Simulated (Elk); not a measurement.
# Response of YN to small distortions

```xyz
2
Lattice="0.0000 2.4484 2.4484 2.4484 0.0000 2.4484 2.4484 2.4484 0.0000" Properties=species:S:1:pos:R:3 pbc="T T T"
Y     0.0000    0.0000    0.0000
N     2.4484    2.4484    2.4484
```

Atom numbers follow the list: Y1, N2.

The conventional cell has a = 4.897 Å, b = 4.897 Å, c = 4.897 Å, α = 90.00°, β = 90.00°, γ = 90.00°. Around Y (atom 1) lie 6 N at 2.45 Å. N (atom 2) has 6 Y at 2.45 Å as nearest neighbours.

The cell is the one relaxed in the Materials Project (mp-2114), not relaxed further here; entries there can be hypothetical.

Theory: Elk 11.2.3 with local patches, DFT, PBE, all-electron APW+lo, Dirac cores, scalar-relativistic bands.

Sampling and basis: a Γ-centred 12×12×12 k mesh, Fermi–Dirac smearing of 0.0544 eV, R·Kmax = 8 on the mean sphere radius, lmax = 10, no spin polarisation; no run of a second program bears this one out, and levels, gaps and moments can depend on Elk's basis and start.

Semilocal functionals give too small gaps.

x, y and z are the Cartesian axes of the cell as listed; fractional coordinates follow a strain, and an engineering shear is twice the off-diagonal strain component.

Vzz stands for the principal value of largest size of the field-gradient tensor, whatever its axis.

No spin–orbit coupling: at heavy atoms the gradients can be off by tens of per cent for that reason.

**Question.** With this change (z strained by +4 % at fixed volume), what becomes of the field gradients?

**Answer.** Vzz in 10²¹ V/m²: Y1 0 → 7.62 (η = 0.00), N2 0 → 1.79 (η = 0.00).

With z strained by -1.5 % at fixed volume: Vzz in 10²¹ V/m²: Y1 0 → -3.15 (η = 0.00), N2 0 → -0.72 (η = 0.00).

Cost: 3 timed runs behind this (inputs of 2 atoms) took 72 to 96 s of wall time each, on one thread (processor not recorded).
